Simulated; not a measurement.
A plane-wave DFT run (scalar-relativistic PAW potentials unless the input names others): input and command.

```yaml
crystal:
  lattice:
    - [0.0, 2.1568336399, 1.8333085939]
    - [2.1568336399, 0.0, 1.8333085939]
    - [2.1568336399, 2.1568336399, 0.0]
  atoms:
    - { symbol: Ag, position: [0.0, 0.0, 0.0] }
basis:
  ecutwfc: 420
kpoints:
  mp_grid: { grid: [1, 1, 1] }
hamiltonian:
  xc: pbe
scf:
  occupations: { method: gaussian, width: 0.15 }
  max_iter: 80
output:
  forces: true
  eigenvalues: true
  stress: true
```

```bash
dft run input.yaml --threads 1 --pin off --max-ram 2560MiB --backend cpu --events-out ev --progress --plain --runs-dir out
```

Abridged log:
```
Pseudopotentials: kind: paw
Pseudopotential: Ag, paw, valence charge 19, recommended cutoff 420 eV (normal)
Functional definition: PBE
Crystal: 1 atom, lattice volume = 17.057 Å³
Basis set: ecut = 420 eV, 331 PW (Γ), exchange–correlation on 40×40×48 points (8 copies of the dense FFT grid, shifted against one another)
Bands: 14, of which v1, the nominal top of the filled ones, is band 10 counted from 1 (9 counted from 0)
Symmetry: 16 space group operations
Space group: I4/mmm (ITA 139), of the structure as read, at distance tolerance 2.6e-5 Å
k-points: 1
Initial density: superposition of atomic densities (neutral atoms: chi_scale 0, normalization atom), corrected by the library's trained network
Initial wavefunctions: pseudopotential atomic-orbital guess
Functional: x = pbe(κ = 0.804, μ = 0.21951497), c = pbe(β = 0.06672455)
SCF iter   1: F=—  HF=-7598.540330 eV  |F-HF|=—  |Δ(HF+E_count)|=         —  Δρ=1.25e-1  dr2=1.33e0  ethr=1.77e-3  ⟨swp⟩=4.0  Hψ=65  notcnv=0
SCF iter   2: F=—  HF=-7598.060724 eV  |F-HF|=—  |Δ(HF+E_count)|=   4.80e-1  Δρ=4.50e-2  dr2=1.03e-1  ethr=1.77e-3  ⟨swp⟩=2.0  Hψ=35  notcnv=0
SCF iter   3: F=—  HF=-7598.063303 eV  |F-HF|=—  |Δ(HF+E_count)|=   2.58e-3  Δρ=5.07e-2  dr2=1.30e-1  ethr=5.40e-4  ⟨swp⟩=1.0  Hψ=22  notcnv=0
SCF iter   4: F=—  HF=-7598.046889 eV  |F-HF|=—  |Δ(HF+E_count)|=   1.64e-2  Δρ=3.07e-2  dr2=5.21e-2  ethr=5.40e-4  ⟨swp⟩=1.0  Hψ=14  notcnv=0
SCF iter   5: F=—  HF=-7598.043367 eV  |F-HF|=—  |Δ(HF+E_count)|=   3.52e-3  Δρ=1.83e-2  dr2=1.83e-2  ethr=2.74e-4  ⟨swp⟩=1.0  Hψ=14  notcnv=0
SCF iter   6: F=—  HF=-7598.041503 eV  |F-HF|=—  |Δ(HF+E_count)|=   1.86e-3  Δρ=2.87e-3  dr2=4.47e-4  ethr=9.65e-5  ⟨swp⟩=1.0  Hψ=14  notcnv=0
SCF iter   7: F=—  HF=-7598.041490 eV  |F-HF|=—  |Δ(HF+E_count)|=   1.25e-5  Δρ=1.40e-3  dr2=1.03e-4  ethr=2.35e-6  ⟨swp⟩=1.0  Hψ=22  notcnv=0
SCF iter   8: F=—  HF=-7598.041485 eV  |F-HF|=—  |Δ(HF+E_count)|=   4.92e-6  Δρ=8.52e-5  dr2=4.14e-7  ethr=5.44e-7  ⟨swp⟩=1.0  Hψ=14  notcnv=0
SCF iter   9: F=—  HF=-7598.041510 eV  |F-HF|=—  |Δ(HF+E_count)|=   2.49e-5  Δρ=4.61e-6  dr2=1.79e-9  ethr=5.26e-10  ⟨swp⟩=4.0  Hψ=44  notcnv=0
SCF iter  10: F=-7598.041510 eV  HF=-7598.041510 eV  |F-HF|=2.59e-10  |Δ(HF+E_count)|=  3.04e-10  Δρ=2.41e-6  dr2=3.43e-10  ethr=9.42e-12  ⟨swp⟩=2.0  Hψ=38  notcnv=0
SCF 1 converged in 10 iterations: F = -7598.041510 eV  dr2 = 3.43e-10
SCF converged after 10 iterations
Free energy (F): -7598.041510 eV
Harris-Foulkes:  -7598.041510 eV  (|F-HF|=2.59e-10)
Internal energy: -7597.917381 eV  (E = F + TS)
E sigma→0 (E₀):  -7597.979445 eV
Entropy (-TS):   -0.124129 eV (-124.129 meV/atom)
Fermi energy:    12.371071 eV
--- Forces (eV/Å), atoms counted from 1 ---
  atom   1  Ag     0.00000000     0.00000000     0.00000000
--- Stress (GPa, compression-positive) ---
      -57.445801       0.000000       0.000000
        0.000000     -57.445801       0.000000
        0.000000       0.000000     -69.329481
  P = ⅓ Tr σ = -61.4070 GPa (-614.070 kbar)
```

**Question.** What should be changed?

**Answer.** The fault is one k-point for a small cell (kpoints.mp_grid.grid: [22, 22, 22] → [1, 1, 1], the first being the value of the sound run). Setting it back cures it. The run converged all the same, with an energy at zero smearing 7.5 eV/atom below the reference's, pressure -61.41 GPa, largest force 0.000 eV/Å, no gap on the mesh, so convergence alone doesn't show that an input is right. A reference run from the same start on usual settings converged with pressure 5.17 GPa, largest force 0.000 eV/Å, no gap on the mesh.

The run took 0.63 s on 1 thread of Arm Neoverse N1, with other jobs on the host, peak memory 0.23 GiB.